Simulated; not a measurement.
Rough cost of magnetic runs on NaFeO2 (R-3m), 2 threads of Intel(R) Xeon(R) Platinum 8259CL CPU @ 2.50GHz (Skylake/Cascade Lake), on a shared host.

```
Na Fe O
1.0
     1.50937    0.87143    5.31136
    -1.50937    0.87143    5.31136
     0.00000   -1.74287    5.31136
Na Fe O
1 1 2
Direct
  0.00000 0.00000 0.00000
  0.50000 0.50000 0.50000
  0.77800 0.77800 0.77800
  0.22200 0.22200 0.22200
```

| run | functional, mesh | k points solved | bands | iterations | wall time (s) | peak memory (GiB) |
| --- | --- | --- | --- | --- | --- | --- |
| PAW: total moment held at 0.9 μB | PBE, 10×10×10 | 116 | 23 | 13 | 7.8 | 0.51 |
| PAW: total moment held at 1.1 μB | PBE, 10×10×10 | 116 | 24 | 12 | 8.4 | 0.51 |
| PAW: total moment held at 1.25 μB | PBE, 10×10×10 | 116 | 24 | 12 | 7.8 | 0.51 |
| PAW: total moment held at 1.5 μB | PBE, 10×10×10 | 116 | 24 | 12 | 11 | 0.51 |
| PAW: total moment held at 0.33 μB | PBE, 10×10×10 | 116 | 23 | 18 | 11 | 0.51 |
| AE-PAW: total moment held at 1.5 μB | PBE, 10×10×10 | 116 | 24 | 16 | 50 | 1.5 |
| PAW: field of 600 T on the spins | PBE, 10×10×10 | 116 | 23 | 22 | 11 | 0.5 |
| PAW: field of 300 T on the spins | PBE, 10×10×10 | 116 | 23 | 22 | 11 | 0.51 |
| LAPW: field of 300 T on the spins | PBE, 10×10×10 | 116 | 26 | 20 | 130 | 1.2 |

(1) Roughly how much dearer is an iteration by LAPW than by PAW among the runs with the first row's mesh and spin treatment (collinear)?

Results:

(1) About 11 times (medians of wall time over iterations; times from a shared host are rough).
